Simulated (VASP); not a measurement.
Crystal: BaSi.

```
Ba Si
1.0
     2.51400   -5.96450    0.00000
     2.51400    5.96450    0.00000
     0.00000    0.00000    4.13100
Ba Si
2 2
Direct
  0.86000 0.14000 0.25000
  0.14000 0.86000 0.75000
  0.56200 0.43800 0.25000
  0.43800 0.56200 0.75000
```

| Property | Result |
| --- | --- |
| Program | VASP 6.6.1 |
| Task | relaxation of cell and atoms |
| Functional | PBE |
| Potentials or basis | VASP PAW PBE potentials, release 64 (Ba_sv, Si) |
| Cutoff | 300 eV |
| k mesh | 4 × 4 × 5 |
| Occupations | methfessel-paxton, width 0.1 eV |
| Spin | no spin polarisation |

At the start: pressure 1.0 GPa; volume 30.97 Å³/atom.

Where does the relaxation end?

Over 8 steps the energy falls by 10.0 meV/atom and the volume is 31.99 Å³/atom (+3.3 %); space group Cmcm (No. 63, to 0.05 Å).

The path:
| step | energy change (eV) | largest force (eV/Å) | pressure (GPa) | volume (Å³) |
| --- | --- | --- | --- | --- |
| 1 | 0.0000 | 0.4451 | 1.04 | 123.89 |
| 2 | -0.0261 | 0.2545 | -0.10 | 127.52 |
| 3 | -0.0274 | 0.2053 | -0.38 | 128.53 |
| 4 | -0.0347 | 0.0686 | -0.12 | 127.86 |
| 5 | -0.0365 | 0.0413 | 0.11 | 127.34 |
| 6 | -0.0388 | 0.0195 | 0.05 | 127.61 |
| 7 | -0.0398 | 0.0078 | -0.01 | 127.92 |
| 8 | -0.0398 | 0.0096 | -0.02 | 127.94 |

Final structure:
```xyz
4
Lattice="2.5081 -6.1613 0.0000 2.5081 6.1613 0.0000 0.0000 0.0000 4.1396" Properties=species:S:1:pos:R:3 pbc="T T T"
Ba    2.5081   -4.4352    1.0349
Ba    2.5081    4.4352    3.1047
Si    2.5081   -0.7032    1.0349
Si    2.5081    0.7032    3.1047
```

Caveat: the cutoff is under 1.25 times the usual one of these potentials, so pressure, stress and relaxed cells hold a basis-set (Pulay) error.

The PBE cell relaxation behind this (4 atoms in its input) took 40 s on 2 MPI ranks of Intel Xeon Platinum 8559C (Emerald Rapids). Command: `mpirun -np 2 vasp_std > vasp.out`. The host was shared with other jobs, which can slow a run.
